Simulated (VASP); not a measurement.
Here is a VASP 6.6.1 calculation.

INCAR

```
SYSTEM = BP
  PREC = Accurate
  ENCUT = 520
  EDIFF = 1E-7
  ISMEAR = 0
  SIGMA = 0.1
  LREAL = .False.
  LASPH = .True.
  NELM = 100
  ALGO = Fast
  ISIF = 2
  LWAVE = .False.
  LCHARG = .False.
  GGA = PE
  NBANDS = 16
```

KPOINTS

```
regular mesh
0
Gamma
  6 6 4
  0 0 0
```

The input POSCAR:

```
BP
1.0
    3.1883156361      0.0000000000      0.0000000000
   -1.5941578181      2.7611623362      0.0000000000
    0.0000000000      0.0000000000      5.2900735300
B P
2 2
Direct
    0.6666666700      0.3333333300      0.5004073400
    0.3333333300      0.6666666700      0.0004073400
    0.6666666700      0.3333333300      0.8745926600
    0.3333333300      0.6666666700      0.3745926600
```

Potentials or basis: VASP PAW PBE potentials, release 64 (B, P).

Run with:

```sh
$ cat potpaw_PBE.64/B/POTCAR potpaw_PBE.64/P/POTCAR > POTCAR
$ mpirun -np 1 vasp_std > vasp.out
```

Q: Estimate the band gap on the k mesh.

A: 1.02 eV, indirect (least direct gap 2.74 eV).

Q: Predict the largest force.

A: 0.010 eV/Å.

Forces on the atoms (eV/Å):
```
B    0.000  0.000 -0.010
B    0.000  0.000 -0.010
P    0.000  0.000  0.010
P    0.000  0.000  0.010
```

A k mesh can miss the band edges. A hybrid or GW would open this gap; PBE tends to underestimate it.

Cost: the PBE single point behind this (4 atoms in its input) needed 24 s on one MPI rank of AMD EPYC 7R43 (Zen 3). The host was shared with other jobs, which can slow a run.
